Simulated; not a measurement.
Set up this calculation, as the native input.

* Task: single point
* Functional: PBE
* Potentials or basis: built-in PAW
* Cutoff: 420 eV (not typed: the program's choice for these potentials)
* k mesh: 10 × 10 × 8
* Occupations: gaussian, width 0.05 eV
* Spin: no spin polarisation

NbB2:

```
Nb B
1.0
     3.08600    0.00000    0.00000
    -1.54300    2.67255    0.00000
     0.00000    0.00000    3.30600
Nb B
1 2
Direct
  0.00000 0.00000 0.00000
  0.66667 0.33333 0.50000
  0.33333 0.66667 0.50000
```

One way to write it, as run:

input.yaml

```yaml
crystal:
  lattice:
    - [3.086, 0.0, 0.0]
    - [-1.543, 2.6725543961, 0.0]
    - [0.0, 0.0, 3.306]
  atoms:
    - { symbol: Nb, position: [0.0, 0.0, 0.0] }
    - { symbol: B, position: [0.6666666667, 0.3333333333, 0.5] }
    - { symbol: B, position: [0.3333333333, 0.6666666667, 0.5] }
hamiltonian:
  xc: pbe
  pseudopotentials: { kind: paw }
kpoints:
  mp_grid: { grid: [10, 10, 8] }
scf:
  occupations: { method: gaussian, width: 0.05 }
output:
  forces: true
  stress: true
  eigenvalues: true
```

Potentials or basis: built-in PAW.

The run is started by

```sh
$ dft run input.yaml --threads 2 --pin off --max-ram 5632MiB --backend cpu --events-out ev --progress --plain --runs-dir out
```

It gave:

```
Pressure               : 6.3 GPa
Band gap on the k mesh : none (metal or under the smearing width)
```

Run time: 0.99 s on 2 threads of Intel(R) Xeon(R) Platinum 8259CL CPU @ 2.50GHz (Skylake/Cascade Lake) (shared host), peak memory 0.37 GiB.
